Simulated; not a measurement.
## ZnPt3 under changes of volume

One of the cells (14.750 Å³/atom); the others are scaled copies at fixed shape and fractional positions:

```
Pt Zn
1.0
     3.89300    0.00000    0.00000
     0.00000    3.89300    0.00000
     0.00000    0.00000    3.89300
Pt Zn
3 1
Cartesian
  1.9465 1.9465 0.0000
  1.9465 0.0000 1.9465
  0.0000 1.9465 1.9465
  0.0000 0.0000 0.0000
```

```yaml
Program: an electronic-structure code
Functional: PBE
Potentials_or_basis: built-in PAW
Cutoff: "420 eV (not typed: the program's choice for these potentials)"
k_mesh: 7 × 7 × 7
Occupations: fermi-dirac, width 0.05 eV
Spin: no spin polarisation
```

```csv
volume (Å³/atom),energy over the lowest point (meV/atom),pressure (GPa)
13.865,87.96,24.0
14.160,50.08,17.4
14.455,23.64,11.6
14.750,?,?
15.045,0.00,1.8
15.340,0.60,-2.2
15.635,8.18,-5.8
```

Problem. What does the run at 14.750 Å³/atom give?

Solution. Energy over the lowest point 7.34 meV/atom; pressure 6.4 GPa.

Worked out: A Birch-Murnaghan fit of order 3 (a polynomial in V^(-2/3)) to the other rows has its minimum at 15.17 Å³/atom with B0 = V·E''(V) = 210 GPa and B' = 5.3. It gives 7.34 meV/atom at 14.750 Å³/atom, against the run's 7.34, and -dE/dV = 6.3 GPa, against 6.4.

Energies are extrapolated to zero smearing.

Cost: 7 timed runs behind this (PBE single point; inputs of 4 atoms) needed 1.4 to 2 s of wall time each (median 1.5 s), on 2 threads of Arm Neoverse V1. Launch command: `dft run input.yaml --threads 2 --pin off --max-ram 5120MiB --backend cpu --events-out ev --progress --plain --runs-dir out`. The hosts were shared, and the program was a development build.
